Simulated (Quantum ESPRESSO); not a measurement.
A run of Quantum ESPRESSO 7.5 is set up as follows.

pw.in

```
&CONTROL
  calculation = 'scf'
  prefix = 'pwscf'
  outdir = './tmp'
  pseudo_dir = './pseudo'
  tprnfor = .true.
  tstress = .true.
  disk_io = 'nowf'
/
&SYSTEM
  ibrav = 0
  nat = 4
  ntyp = 2
  ecutwfc = 45
  ecutrho = 360
  nbnd = 26
  occupations = 'smearing'
  smearing = 'fd'
  degauss = 0.00367493
/
&ELECTRONS
  conv_thr = 8d-10
  electron_maxstep = 120
  mixing_beta = 0.5
/
ATOMIC_SPECIES
Hg   200.5920 hg_pbesol_v1.uspp.F.UPF
Te   127.6000 te_pbesol_v1.uspp.F.UPF
CELL_PARAMETERS angstrom
   2.9925180000   -3.4669290000    0.0000000000
   2.9925180000    3.4669290000    0.0000000000
   0.0000000000    0.0000000000    5.7981570000
ATOMIC_POSITIONS crystal
Hg     0.6498880000    0.3522110000    0.2496230000
Hg     0.3403010000    0.6576590000    0.7548350000
Te     0.2171920000    0.7869520000    0.2560250000
Te     0.7922270000    0.2265680000    0.7529870000
K_POINTS automatic
6 6 5 0 0 0
```

Potentials or basis: GBRV 1.5 PBEsol.

Run with:

```sh
$ OMP_NUM_THREADS=1 mpirun -n 2 pw.x -nk 2 -in pw.in > pw.out
```

Estimate the pressure.

-3.1 GPa.

What does it give for the band gap on the k mesh?

None (metal or under the smearing width).

Stress tensor (GPa, compression positive):
```
-3.42 -0.04  0.00
-0.04 -2.59 -0.04
 0.00 -0.04 -3.43
```

Spin-orbit coupling is left out, which matters for the levels of Hg, Te.

Cost: the PBEsol single point behind this (4 atoms in its input) needed 1.7 min (wall time) on 2 MPI ranks of Arm Neoverse V1. The host was shared with other jobs, which can slow a run.
